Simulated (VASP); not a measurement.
## Mg3Sb: relaxation of cell and atoms with RPBE

Crystal: Mg3Sb.

```
CELL_PARAMETERS angstrom
0.00000 3.65082 3.65082
3.65082 0.00000 3.65082
3.65082 3.65082 0.00000
ATOMIC_POSITIONS crystal
Sb 0.50000 0.50000 0.50000
Mg 0.75000 0.75000 0.75000
Mg 0.25000 0.25000 0.25000
Mg 0.00000 0.00000 0.00000
```

The cell comes from a database or a generator and needn't be the stable form of this composition.

* Program: VASP 6.6.1
* Task: relaxation of cell and atoms
* Functional: RPBE
* Potentials or basis: VASP PAW PBE potentials, release 64 (Sb, Mg)
* Cutoff: 600 eV
* k mesh: 5 × 5 × 5
* Occupations: fermi-dirac, width 0.05 eV
* Spin: no spin polarisation
* Further INCAR settings: ALGO = Fast; EDIFF = 1e-07; IBRION = 2; EDIFFG = -0.01; NSW = 40; ISIF = 3

* Relaxed volume: 24.75 Å³/atom
* Relaxed cell: a = 5.193 Å, b = 5.193 Å, c = 5.193 Å, α = 60.00°, β = 60.00°, γ = 60.00°
* Space group after relaxing (to 0.05 Å): Fm-3m (No. 225)
* Energy gained by relaxing: 0.7 meV/atom
* Ionic steps: 3
* Pressure after relaxing: 0.0 GPa
* Band gap on the k mesh: none (metal or under the smearing width)

The path:
| step | energy change (eV) | largest force (eV/Å) | pressure (GPa) | volume (Å³) |
| --- | --- | --- | --- | --- |
| 1 | 0.0000 | 0.0000 | 0.56 | 97.32 |
| 2 | -0.0027 | 0.0000 | 0.15 | 98.53 |
| 3 | -0.0029 | 0.0000 | 0.00 | 99.02 |

Final structure:
```
Sb Mg
1.0
     0.00000    3.67192    3.67192
     3.67192    0.00000    3.67192
     3.67192    3.67192    0.00000
Sb Mg
1 3
Direct
  0.50000 0.50000 0.50000
  0.75000 0.75000 0.75000
  0.25000 0.25000 0.25000
  0.00000 0.00000 0.00000
```

Levels at points of the mesh, in eV from the Fermi level:
| k point | band 3 | band 4 | band 5 | band 6 | band 7 | band 8 |
| --- | --- | --- | --- | --- | --- | --- |
| (0.00, 0.00, 0.00) | -2.08 | -2.08 | -2.08 | 0.50 | 0.50 | 0.50 |

Run time: 22 s on 1 thread of Intel(R) Xeon(R) 6975P-C (Granite Rapids) (shared host), peak memory 0.26 GiB.

Caveat: the PAW data sets were made with another functional, which shifts forces and pressure a little. Spin-orbit coupling is left out, which matters for the levels of Sb.
